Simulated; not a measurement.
# NbB2

The computed numbers are results of r²SCAN, scalar-relativistic (no spin polarisation) in a plane-wave PAW code at 500 eV, 12×12×10 k-mesh, Gaussian smearing of 0.05 eV. The datasets are the program's generated set soft_2.

```yaml
crystal:
  lattice:
    - [3.10123, 0.00000, 0.00000]
    - [-1.55061, 2.68574, 0.00000]
    - [0.00000, 0.00000, 3.32507]
  atoms:
    - { symbol: Nb, position: [0.00000, 0.00000, 0.00000] }
    - { symbol: B, position: [0.33333, 0.66667, 0.50000] }
    - { symbol: B, position: [0.66667, 0.33333, 0.50000] }
```

The chain of runs began from a cell as deposited in COD, expanded in volume.

The cell is relaxed to zero pressure at this level.

The cell has space group P6/mmm (read at 0.01 Å). In it the stress is -0.06, -0.06, 0.09, 0.00, 0.00, 0.00 GPa, so the shape isn't fully relaxed, and the largest force component 0.000 eV/Å. Each change below starts from this cell, without further relaxation. Stress is in GPa, positive in compression, in the order xx, yy, zz, yz, xz, xy; energies are counted from the cell above and are free energies with the smearing's entropy, which match forces and stress in a metal.

Task: What happens when atom 2 (B) is moved by 0.12 Å along y?

Result: The energy changes by 119.8 meV per cell, and the force on it along the shift is -2.100 eV/Å (−F/u = 17.50 eV/Å²). Stress: 1.33, 2.86, 1.07, 0.00, 0.00, 0.00.
```tsv
atom	Fx (eV/Å)	Fy	Fz
Nb1	0.000	0.628	0.000
B2	0.000	-2.100	0.000
B3	0.000	1.472	0.000
```
In a harmonic crystal the energy would rise by −½F·u = ½ × 17.50 × 0.12² eV = 126.0 meV, close to the run's value; the rest is anharmonic or numerical.

Task: What stress follows from an engineering strain of 3 % in zz, atoms carried along?

Result: -5.65, -5.65, -11.32, 0.00, 0.00, 0.00 GPa; the energy changes by 30.6 meV per cell.
The change of the stress over the strain gives a clamped-atom stiffness of about 380 GPa for this component, a secant value that lies under the elastic constant in tension and over it in compression, by several per cent for each per cent of strain.
In a harmonic crystal the energy would rise by V(½Cε² − σ₀ε), with σ₀ the stress of the unstrained cell, = 29.1 meV, close to the run's value; the rest has the sign of the anharmonic part, which a secant stiffness overstates.

Task: All atoms and the cell are disturbed at random:
```
CELL_PARAMETERS angstrom
3.07922 -0.01125 0.02086
-1.54935 2.71231 -0.00874
0.02236 0.00209 3.34347
ATOMIC_POSITIONS crystal
Nb 0.01296 0.99255 0.00408
B 0.33494 0.64796 0.52852
B 0.65210 0.35949 0.46741
```
Give the energy change, the stress and the forces.

Result: 361.4 meV per cell; stress 8.01, 2.39, -0.59, -1.71, -1.84, -0.12 GPa.
```tsv
atom	Fx (eV/Å)	Fy	Fz
Nb1	-0.815	0.287	-0.303
B2	-1.574	1.275	-0.954
B3	2.389	-1.562	1.257
```

The cell is a metal with an odd number of electrons, and spin polarisation wasn't tried.

Run times: 4 timed runs behind this (r2SCAN single point; inputs of 3 atoms) took 1.6 to 13 s of wall time each, on 4 threads of Arm Neoverse V2. Launch command: `dft run input.yaml --threads 4 --pin off --max-ram 7168MiB --backend cpu --events-out ev --progress --plain --runs-dir out`. The hosts were shared, so the times are rough. The program was a development build.
